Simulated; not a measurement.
Runs of the program on HfPbO3. Symmetry: Pm-3m, No. 221, cubic system. The conventional cell has a = 4.155 Å, b = 4.155 Å, c = 4.155 Å, α = 90.00°, β = 90.00°, γ = 90.00°. Pb (site symmetry m-3m) has 12 O at 2.94 Å as nearest neighbours. Hf (site symmetry m-3m) has 6 O at 2.08 Å as nearest neighbours. O (site symmetry 4/mmm) has 2 Hf at 2.08 Å as nearest neighbours. The cell comes from a database or a generator and needn't be the stable form of this composition.

```csv
level,gap on the mesh (eV),pressure (GPa),relaxed volume (Å³/atom)
PBEsol+D3(BJ),2.77,0.0,13.76
PBEsol+D4,2.74,0.0,13.86
PBEsol,(b),0.0,(a)
PBEsol+D3(BJ)-ATM,(c),0.0,13.79
```

Alike in all rows: task relaxation of cell and atoms; potentials or basis built-in PAW; no spin polarisation; cell relaxed; k mesh 7 × 7 × 7; cutoff (eV) 420; smearing fermi-dirac 0.05 eV.

Task: Estimate the missing entries.

Result: (a) 13.98; (b) 2.71; (c) 2.76.

Caveats: odd divisions of the mesh miss points on the zone boundary, where band edges often lie, so the gap on the mesh can be too wide; the plane-wave basis is chosen anew once the cell has moved, so the energies of steps on either side of that aren't comparable; spin-orbit coupling is left out, which as a rule narrows the gap of such compounds by several tenths of an eV; the PAW data sets come from PBE, with cores solved anew for the run's functional, which leaves a small shift of forces and pressure.

A k mesh can miss the band edges, and the runs leave out spin-orbit coupling on Hf, Pb.

Timing: 4 timed runs behind this (inputs of 5 atoms) took 13 to 16 s of wall time each, on 2 threads of Arm Neoverse V2. Of these: PBEsol cell relaxation, 13 s; PBEsol+D3(BJ) cell relaxation, 14 s; PBEsol+D4 cell relaxation, 16 s. The times give a sense of scale, and aren't a controlled comparison. The hosts were shared with other jobs. The program was a development build.
